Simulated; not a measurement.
# HgSe (F-43m): notebook, part 2 of 2

The steps go on from the part before.

### Step 5. Single point, PBE

input.yaml reads:

```yaml
crystal:
  lattice:
    - [0.0, 3.039, 3.039]
    - [3.039, 0.0, 3.039]
    - [3.039, 3.039, 0.0]
  atoms:
    - { symbol: Hg, position: [0.0, 0.0, 0.0] }
    - { symbol: Se, position: [0.75, 0.75, 0.75] }
kpoints:
  mp_grid: { grid: [6, 6, 6] }
scf:
  occupations: { method: fermi_dirac, width: 0.02 }
hamiltonian:
  xc: pbe
  pseudopotentials: { kind: all_electron, lapw: { basis_error: 0.002 } }
output:
  forces: true
  stress: true
  eigenvalues: true
```

Potentials or basis: all-electron LAPW, scalar-relativistic.

On the command line:

```bash
$ dft run input.yaml --threads 1 --pin off --max-ram 2560MiB --backend cpu --events-out ev --progress --plain --runs-dir out
```

Output:

```text
Warning: RAYON_NUM_THREADS=1 ignored (pool sized by the plan → 1); use --threads N
LAPW: plane waves up to 8.202 Å⁻¹, error target 2.0e-3 eV per atom; small_component_spin mean_spin; Se in spheres of 1.253 Å, 24 of its electrons in bands, Dirac shells []; Hg in spheres of 1.379 Å, 44 of its electrons in bands, Dirac shells [] (how accurate: hamiltonian.pseudopotentials.lapw.basis_error, Limitations)
Engine: dft, aarch64-unknown-linux-gnu
Pseudopotentials: kind: all_electron
Pseudopotential: Hg, LAPW, valence charge 44, lapw/all_electron/scalar/gaussian/Hg, Koelling and Harmon's equation, gaussian nucleus
Pseudopotential: Se, LAPW, valence charge 24, lapw/all_electron/scalar/gaussian/Se, Koelling and Harmon's equation, gaussian nucleus
[... 42 lines left out ...]
  Σ components = -599955.867810   (vs F -599955.867810, Δ=0.00e0)
  Basis errors (estimates in eV, not in F): energy 8.4e-4 per atom: plane waves 7.7e-4 (4.6e-4 summed), levels above the bands 1.7e-250, relativity 1.3e-7, radial functions 7.0e-5, core shells 2.9e-8; eigenvalues (radial functions only) 2.7e-6; not estimated: angular momenta, meshes, grids; target (lapw.basis_error) 2.0e-3; muffin-tin radii Se 1.253 Å, Hg 1.379 Å
--- Forces (eV/Å), atoms counted from 1 ---
  atom   1  Hg     0.00000000    -0.00000000     0.00000000
  atom   2  Se    -0.00000000     0.00000000     0.00000000
  max |Σ_I F_I| component: 3.70e-17 eV/Å
--- Stress (GPa, compression-positive) ---
        4.770792       0.000000      -0.000000
        0.000000       4.770792       0.000000
       -0.000000       0.000000       4.770792
  P = ⅓ Tr σ = 4.7708 GPa (47.708 kbar)
--- Band table (eV; the first three rows and the last of 16) ---
  k-point 0: bands = ["-334.2472", "-334.2472", "-334.2447", "-334.2447", "-334.2447", "-197.3575", "-136.8241", "-136.8241", "-136.8241", "-104.0143", "-81.9465", "-81.9465", "-81.9465", "-81.9451", "-81.9451", "-81.9451", "-81.9434", "-52.4799", "-52.4799", "-52.4799", "-37.0370", "-37.0370", "-37.0370", "-37.0337", "-37.0337", "-3.0020", "3.2918", "3.2918", "3.2918", "4.0387", "4.0387", "9.5439", "10.4747", "10.4747", "10.4747", "15.9703", "15.9703", "15.9703", "18.9939", "21.8362", "21.8362"]
  k-point 1: bands = ["-334.2472", "-334.2472", "-334.2447", "-334.2447", "-334.2447", "-197.3575", "-136.8241", "-136.8241", "-136.8241", "-104.0143", "-81.9465", "-81.9465", "-81.9465", "-81.9451", "-81.9451", "-81.9451", "-81.9434", "-52.4800", "-52.4799", "-52.4799", "-37.0370", "-37.0370", "-37.0370", "-37.0337", "-37.0337", "-2.8870", "3.3434", "3.3434", "3.3500", "4.0362", "4.0362", "8.1753", "10.2072", "10.2072", "11.3025", "15.5835", "16.3227", "16.3227", "20.2304", "20.7308", "20.7308"]
  k-point 2: bands = ["-334.2472", "-334.2472", "-334.2447", "-334.2447", "-334.2447", "-197.3575", "-136.8241", "-136.8241", "-136.8241", "-104.0143", "-81.9465", "-81.9465", "-81.9465", "-81.9451", "-81.9451", "-81.9451", "-81.9434", "-52.4802", "-52.4799", "-52.4799", "-37.0371", "-37.0370", "-37.0370", "-37.0337", "-37.0337", "-2.6464", "3.4314", "3.4314", "3.6858", "4.0579", "4.0579", "6.2830", "9.7239", "9.7239", "11.6147", "16.4765", "16.7101", "16.7101", "19.7328", "21.0042", "21.0042"]
  k-point 15: bands = ["-334.2472", "-334.2472", "-334.2447", "-334.2447", "-334.2447", "-197.3575", "-136.8241", "-136.8241", "-136.8241", "-104.0143", "-81.9465", "-81.9465", "-81.9465", "-81.9451", "-81.9451", "-81.9451", "-81.9434", "-52.4802", "-52.4801", "-52.4800", "-37.0372", "-37.0370", "-37.0369", "-37.0337", "-37.0336", "-2.3593", "3.5530", "3.7142", "3.8672", "4.0752", "4.6003", "5.2253", "7.8304", "8.0757", "13.8707", "14.6970", "17.7242", "18.2039", "20.6160", "22.8195", "23.0209"]
```

It took 13 s on 1 thread of Arm Neoverse V2, shared host; peak memory 0.27 GiB.

Results:

```
Free energy            : -599955.8678 eV
Pressure               : 4.8 GPa
Band gap on the k mesh : none (metal or under the smearing width)
```

Levels at points of the mesh, in eV from the Fermi level:
```tsv
k point	band 30	band 31	band 32	band 33	band 34	band 35	band 36	band 37	band 38	band 39
(0.00, 0.00, 0.00)	-6.45	-6.45	-0.94	-0.01	-0.01	-0.01	5.48	5.48	5.48	8.51
(0.00, 0.00, -0.50)	-6.40	-6.12	-5.54	-0.99	-0.99	1.11	6.25	6.25	6.98	9.20
(0.00, -0.50, -0.50)	-6.34	-6.08	-5.11	-2.32	-2.32	2.78	2.99	8.44	9.85	9.85
```

Caveat: the k mesh is thin for a metal, which can move the energy by tens of meV per atom. The run has no spin-orbit coupling, so splittings on Hg are missing.

### Step 6. Single point, PBE

input.yaml, as its differences from that of step 5:

```diff
@@ -9,5 +9,5 @@
 kpoints:
-  mp_grid: { grid: [6, 6, 6] }
+  mp_grid: { grid: [3, 3, 3] }
 scf:
-  occupations: { method: fermi_dirac, width: 0.02 }
+  occupations: { method: fermi_dirac, width: 0.03 }
 hamiltonian:
```

Potentials or basis: all-electron LAPW, scalar-relativistic.

On the command line:

```bash
$ dft run input.yaml --threads 1 --pin off --max-ram 2560MiB --backend cpu --events-out ev --progress --plain --runs-dir out
```

Output:

```text
Warning: RAYON_NUM_THREADS=1 ignored (pool sized by the plan → 1); use --threads N
LAPW: plane waves up to 8.202 Å⁻¹, error target 2.0e-3 eV per atom; small_component_spin mean_spin; Se in spheres of 1.253 Å, 24 of its electrons in bands, Dirac shells []; Hg in spheres of 1.379 Å, 44 of its electrons in bands, Dirac shells [] (how accurate: hamiltonian.pseudopotentials.lapw.basis_error, Limitations)
Engine: dft, aarch64-unknown-linux-gnu
Pseudopotentials: kind: all_electron
Pseudopotential: Hg, LAPW, valence charge 44, lapw/all_electron/scalar/gaussian/Hg, Koelling and Harmon's equation, gaussian nucleus
Pseudopotential: Se, LAPW, valence charge 24, lapw/all_electron/scalar/gaussian/Se, Koelling and Harmon's equation, gaussian nucleus
Functional definition: PBE
  parameter kappa = 0.804
  parameter beta = 0.06672455060314922
[... 40 lines left out ...]
  Σ components = -599955.628571   (vs F -599955.628571, Δ=0.00e0)
  Basis errors (estimates in eV, not in F): energy 8.4e-4 per atom: plane waves 7.6e-4 (4.5e-4 summed), levels above the bands 2.6e-171, relativity 1.3e-7, radial functions 7.8e-5, core shells 2.9e-8; eigenvalues (radial functions only) 2.5e-6; not estimated: angular momenta, meshes, grids; target (lapw.basis_error) 2.0e-3; muffin-tin radii Se 1.253 Å, Hg 1.379 Å
--- Forces (eV/Å), atoms counted from 1 ---
  atom   1  Hg     0.00000000    -0.00000000     0.00000000
  atom   2  Se    -0.00000000     0.00000000     0.00000000
  max |Σ_I F_I| component: 1.39e-17 eV/Å
--- Stress (GPa, compression-positive) ---
        5.920370      -0.000000       0.000000
       -0.000000       5.920370       0.000000
        0.000000       0.000000       5.920370
  P = ⅓ Tr σ = 5.9204 GPa (59.204 kbar)
--- Band table (eV) ---
  k-point 0: bands = ["-334.2605", "-334.2605", "-334.2574", "-334.2574", "-334.2574", "-197.1923", "-136.6592", "-136.6592", "-136.6592", "-104.0270", "-81.9597", "-81.9597", "-81.9597", "-81.9579", "-81.9579", "-81.9579", "-81.9558", "-52.4923", "-52.4923", "-52.4923", "-36.8740", "-36.8740", "-36.8740", "-36.8705", "-36.8705", "-2.9191", "3.2959", "3.2959", "3.2959", "4.0283", "4.0283", "9.5748", "10.5390", "10.5390", "10.5390", "15.9882", "15.9882", "15.9882", "19.0497", "21.8655", "21.8655"]
  k-point 1: bands = ["-334.2605", "-334.2605", "-334.2574", "-334.2574", "-334.2574", "-197.1923", "-136.6592", "-136.6592", "-136.6592", "-104.0270", "-81.9597", "-81.9597", "-81.9597", "-81.9579", "-81.9579", "-81.9579", "-81.9558", "-52.4926", "-52.4924", "-52.4924", "-36.8741", "-36.8739", "-36.8739", "-36.8705", "-36.8705", "-2.5596", "3.4340", "3.4340", "3.6918", "4.0478", "4.0478", "6.3131", "9.7832", "9.7832", "11.6511", "16.5294", "16.7308", "16.7308", "19.7732", "21.0346", "21.0346"]
  k-point 2: bands = ["-334.2605", "-334.2605", "-334.2574", "-334.2574", "-334.2574", "-197.1923", "-136.6592", "-136.6592", "-136.6592", "-104.0270", "-81.9597", "-81.9597", "-81.9597", "-81.9579", "-81.9579", "-81.9579", "-81.9558", "-52.4926", "-52.4925", "-52.4925", "-36.8741", "-36.8739", "-36.8739", "-36.8705", "-36.8704", "-2.4384", "3.4006", "3.6485", "3.6485", "4.0321", "4.1126", "6.4876", "8.7292", "8.7292", "13.2310", "13.7175", "18.3321", "18.7813", "18.7813", "22.0218", "24.2311"]
  k-point 3: bands = ["-334.2605", "-334.2605", "-334.2574", "-334.2574", "-334.2574", "-197.1923", "-136.6592", "-136.6592", "-136.6592", "-104.0270", "-81.9597", "-81.9597", "-81.9597", "-81.9579", "-81.9579", "-81.9579", "-81.9558", "-52.4926", "-52.4926", "-52.4925", "-36.8741", "-36.8740", "-36.8740", "-36.8705", "-36.8704", "-2.3110", "3.5261", "3.6513", "3.9518", "4.0527", "4.4536", "5.3442", "7.5937", "8.9239", "13.4266", "15.4942", "17.8969", "18.1591", "19.2583", "21.3394", "23.9856"]
```

Run time: 3.9 s. Hardware: 1 thread of Arm Neoverse V2, shared host; peak memory 0.25 GiB.

What came out:

```
Free energy            : -599955.6286 eV
Pressure               : 5.9 GPa
Band gap on the k mesh : none (metal or under the smearing width)
```

Levels at points of the mesh, in eV from the Fermi level:
```csv
k point,band 31,band 32,band 33,band 34,band 35,band 36,band 37,band 38
"(0.00, 0.00, 0.00)",-6.53,-0.98,-0.02,-0.02,-0.02,5.43,5.43,5.43
```

Caveat: the k mesh is coarse (spacing up to 0.60 Å⁻¹), so the values aren't converged. Spin-orbit coupling is left out, which matters for the levels of Hg.

### Step 7. Overview

| task | level | potentials or basis | spin | cell | k mesh | cutoff (eV) | smearing | sphere radius (all atoms) | basis error allowed | other keys | mesh quality | gap on the mesh (eV) | pressure (GPa) | relaxed volume (Å³/atom) |
| --- | --- | --- | --- | --- | --- | --- | --- | --- | --- | --- | --- | --- | --- | --- |
| relaxation of cell and atoms | LDA | all-electron LAPW, scalar-relativistic | off | relaxed from: atoms moved at random, drawn with an rms of 0.1 Å | 8 × 8 × 8 | - | gaussian 0.05 eV | - | 0.001 eV/atom | - | not flagged | - | 0.0 | 27.87 |
| relaxation of cell and atoms | BLYP | all-electron LAPW, inner shells corrected to Dirac's equation | off | relaxed from: cell stretched | 8 × 8 × 8 | - | fermi-dirac 0.05 eV | 1.337 Å | 0.001 eV/atom | hamiltonian.pseudopotentials.lapw.muffin_tin_radii = 1.337 | not flagged | - | 0.0 | 33.06 |
| relaxation of cell and atoms | LDA | all-electron LAPW, inner shells corrected to Dirac's equation | non-collinear, ferromagnetic start | relaxed | 6 × 6 × 6 | - | gaussian 0.01 eV | - | 0.001 eV/atom | - | not flagged | - | 0.0 | 27.91 |
| single point | PBE | all-electron LAPW, scalar-relativistic | off | as given | 6 × 6 × 6 | 256 | fermi-dirac 0.02 eV | - | 0.002 eV/atom | - | coarse | none | 4.8 | - |
| single point | PBE | all-electron LAPW, scalar-relativistic | off | as given | 3 × 3 × 3 | 256 | fermi-dirac 0.03 eV | - | 0.002 eV/atom | - | coarse | none | 5.9 | - |

Caveats: some runs use coarse meshes; the starting moments weren't kept (some runs); the k mesh is thin for a metal, which can move the energy by tens of meV per atom (some runs).

Compare energies only between runs with the same functional and basis.
